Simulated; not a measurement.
Crystal: EuAl2Ge2.

```xyz
5
Lattice="4.2140 0.0000 0.0000 -2.1070 3.6494 0.0000 0.0000 0.0000 7.3200" Properties=species:S:1:pos:R:3 pbc="T T T"
Eu    0.0000    0.0000    0.0000
Ge    2.1070    1.2165    5.3553
Ge    0.0000    2.4330    1.9647
Al    2.1070    1.2165    2.6476
Al    0.0000    2.4330    4.6724
```

| Item | Value |
| --- | --- |
| Program | unnamed code |
| Task | relaxation of cell and atoms |
| Functional | PBEsol |
| Potentials or basis | built-in PAW |
| Cutoff | 420 eV (not typed: the program's choice for these potentials) |
| k mesh | 7 × 7 × 4 |
| Occupations | fermi-dirac, width 0.05 eV |
| Spin | collinear spin, ferromagnetic start |
| Starting moments | [7.0, 0.0, 0.0, 0.0, 0.0] μB |

At the start: volume 22.51 Å³/atom.

Task: Where does the relaxation end?

Result: It ends after 5 steps and the volume is 21.38 Å³/atom (-5.0 %); space group P-3m1 (No. 164, to 0.05 Å); moment 6.83 μB per cell.

Step by step:
| step | energy change (eV) | largest force (eV/Å) | volume (Å³) |
| --- | --- | --- | --- |
| 1 | 0.0000 | 0.3068 | 112.57 |
| 2 | -0.1098 | 0.0211 | 105.73 |
| 3 | -0.1128 | 0.0147 | 107.00 |
| 4 | -0.1130 | 0.0030 | 106.89 |
| 5 | -0.1115 | 0.0030 | 106.89 |

Final structure:
```cif
data_structure
_symmetry_space_group_name_H-M 'P 1'
_symmetry_Int_Tables_number 1
_cell_length_a 4.2117
_cell_length_b 4.2117
_cell_length_c 6.9581
_cell_angle_alpha 90.000
_cell_angle_beta 90.000
_cell_angle_gamma 120.000
_cell_volume 106.89
loop_
_atom_site_label
_atom_site_type_symbol
_atom_site_fract_x
_atom_site_fract_y
_atom_site_fract_z
_atom_site_occupancy
Eu1 Eu 0.00000 0.00000 0.00000 1
Ge1 Ge 0.66667 0.33333 0.74035 1
Ge2 Ge 0.33333 0.66667 0.25965 1
Al1 Al 0.66667 0.33333 0.36602 1
Al2 Al 0.33333 0.66667 0.63398 1
```

Caveat: the plane-wave basis is chosen anew once the cell has moved, so the energies of steps on either side of that aren't comparable; without U or exact exchange the f levels are misplaced, which can close gaps and shift moments and volumes; the PAW data sets come from PBE, with cores solved anew for the run's functional, which leaves a small shift of forces and pressure.

The PBEsol cell relaxation behind this (5 atoms in its input) took 79 s (wall time) on 2 threads of Intel Xeon Platinum 8375C (Ice Lake), with a peak memory of 0.58 GiB. Command: `dft run input.yaml --threads 2 --pin off --max-ram 5632MiB --backend cpu --events-out ev --progress --plain --runs-dir out`. The host was shared, so the time is rough. The program was a development build.
